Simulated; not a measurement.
A 4-atom cell of LiC (Immm) from a materials database was relaxed with 5 functionals in a plane-wave code, cell and atoms free, the symmetry of the start kept (meshes: PBE 8×8×8, r2SCAN 8×8×8, PBEsol 8×8×8, LDA 8×8×8, HSE06 6×6×6). No spin polarisation and no zero-point or thermal motion.

The LDA result:
```cif
data_structure
_symmetry_space_group_name_H-M 'P 1'
_symmetry_Int_Tables_number 1
_cell_length_a 3.9275
_cell_length_b 3.9275
_cell_length_c 3.9275
_cell_angle_alpha 127.046
_cell_angle_beta 105.751
_cell_angle_gamma 97.244
_cell_volume 43.10
loop_
_atom_site_label
_atom_site_type_symbol
_atom_site_fract_x
_atom_site_fract_y
_atom_site_fract_z
_atom_site_occupancy
Li1 Li 0.73875 0.23875 0.50000 1
Li2 Li 0.26125 0.76125 0.50000 1
C1 C 0.86830 0.00000 0.86830 1
C2 C 0.13170 0.00000 0.13170 1
```

It is orthorhombic, Immm (No. 71); a = 3.502 Å, b = 4.741 Å, c = 5.192 Å in the conventional setting, 10.78 Å³ an atom. Li is surrounded by 6 C at 2.14–2.30 Å; C is surrounded by 1 C at 1.25 Å and 6 Li at 2.14–2.30 Å.

Problem. How does the cell change with PBEsol?

Solution. a = 3.573 Å, b = 4.805 Å, c = 5.305 Å; the volume differs by +5.6 % from LDA's. Li has 6 C at 2.18–2.35 Å; C has 1 C at 1.26 Å and 6 Li at 2.18–2.35 Å.

Problem. What lattice does HSE06 give?

Solution. a = 3.612 Å, b = 4.807 Å, c = 5.344 Å; the volume differs by +7.6 % from LDA's. Around Li lie 6 C at 2.19–2.37 Å; around C lie 1 C at 1.25 Å and 6 Li at 2.19–2.37 Å.

Problem. Held at the r2SCAN cell, what mean stress do LDA and PBE find, and does its sign point to their own minimum?

Solution. Yes. LDA -2.99 GPa, and its relaxed volume is -7.6 % from r2SCAN's; PBE +1.16 GPa, and its relaxed volume is +0.9 % from r2SCAN's. Compression counts positive, so a positive stress asks for a larger cell.

Wall-clock times with 4 atoms in the input: LDA single point, 1.3 s on 2 threads; PBE band structure, 1.6 s on 2 threads; PBE relaxation, 5.7 s on 2 threads; PBEsol relaxation, 6 s on 2 threads; LDA relaxation, 6.3 s on 2 threads; r2SCAN relaxation, 9.5 s on 2 threads; HSE06 relaxation, 1.9 min on one NVIDIA H100 GPU, with 2 threads. They ran on 2 threads of AMD EPYC 7R13 (Zen 3), plus one NVIDIA H100 GPU for one of the runs. Each time covers all that its run computed. The hosts were shared with other jobs. The program was a development build.
